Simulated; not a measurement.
Here is a calculation.

File input.yaml:

```yaml
crystal:
  lattice:
    - [2.0327141219, 1.1735880455, 3.7165943]
    - [-2.0327141219, 1.1735880455, 3.7165943]
    - [0.0, -2.3471760909, 3.7165943]
  atoms:
    - { symbol: Sb, position: [0.77090159, 0.77090159, 0.77090159] }
    - { symbol: As, position: [0.22910041, 0.22910041, 0.22910041] }
hamiltonian:
  xc: pbe
  pseudopotentials: { kind: paw }
kpoints:
  mp_grid: { grid: [8, 8, 8] }
scf:
  occupations: { method: gaussian, width: 0.017 }
output:
  forces: true
  stress: true
  eigenvalues: true
```

Potentials or basis: built-in PAW.

The run is started by

```console
$ dft run input.yaml --threads 2 --pin off --max-ram 5632MiB --backend cpu --events-out ev --progress --plain --runs-dir out
```

Problem. What does it give for the pressure?

Solution. 1.1 GPa.

Problem. Predict the largest force.

Solution. 0.162 eV/Å.

Problem. What does it give for the band gap on the k mesh?

Solution. None (metal or under the smearing width).

Forces in eV/Å, atoms in the order of the input:
```
Sb   0.000  0.000 -0.162
As   0.000  0.000  0.162
```

Spin-orbit coupling is left out, which matters for the levels of Sb.

Cost: the PBE single point behind this (2 atoms in its input) took 12 s of wall time on 2 threads of Intel Xeon at 2.5 GHz (Skylake/Cascade Lake), with a peak memory of 0.41 GiB. The host was shared, and the program was a development build.
